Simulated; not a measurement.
## K3ScV2O8 — ³⁹K NMR of the central transition

Cell: a computed structure from the Materials Project (it need not be an observed phase), atoms as given.

Space group P-3m1 (No. 164); a = 5.8339, c = 7.4869 Å, γ = 120.00°.

```
site  Wyckoff  site symmetry       x       y       z
  K1       2d            3m.  0.3333  0.6667  0.6765
  K3       1a           -3m.  0.0000  0.0000  0.0000
  Sc       1b           -3m.  0.0000  0.0000  0.5000
   V       2d            3m.  0.3333  0.6667  0.2462
  O7       2d            3m.  0.3333  0.6667  0.0217
  O9       6i            .m.  0.1696  0.8304  0.3302
```

One atom of each set is listed.

Level of theory: DFT, PBE, plane waves and PAW (field gradients read without the response of the frozen cores, which leaves them typically 4 to 6 % off), scalar-relativistic, 420 eV cutoff, Γ-centred 5×5×3 k-points, Fermi–Dirac smearing 0.02 eV.

³⁹K has I = 3/2 and Q = 60.30 mb (Pyykkö 2018); at 11.7 T its Larmor frequency is ν₀ = 23.3 MHz. Only the quadrupole interaction is simulated: positions count from each site's isotropic chemical shift, and J coupling is left out, as are shift anisotropy and dipolar coupling, which fast spinning averages.

Problem. Give C_Q, η, the quadrupolar product P_Q = |C_Q|(1 + η²/3)^½, the second-order isotropic shift and the breadth of the pattern (fast magic-angle spinning) for each K site.

Solution. 

```tsv
site	first shell	C_Q (MHz)	η	P_Q (MHz)	δ_QIS (ppm)	breadth (kHz)
K1	10 O at 2.58–3.08 Å	-0.369	0.00	0.369	-6.28	0.313
K3	12 O at 3.01–3.37 Å	-2.24	0.00	2.24	-232	11.6
```

δ_QIS = −(ν_Q²/30ν₀²)[I(I+1) − 3/4](1 + η²/3) × 10⁶ ppm with ν_Q = 3|C_Q|/[2I(2I−1)]; it falls as 1/B₀² in ppm, and the breadth as 1/B₀ in kHz.

An axis of threefold or higher order runs through K1 and K3, so V_zz lies along it and η is zero.

The largest force is 1.1 eV/Å, so the atoms aren't at the calculated equilibrium and relaxing them would move these values.

The run behind this (14 atoms in its input) took 22 s of wall time on one thread of Arm Neoverse V1. Launch command: `dft run input.yaml --threads 1 --pin off --max-ram 2560MiB --backend cpu --events-out ev --progress --plain --runs-dir out`. The host was shared with other jobs. The program was a development build.
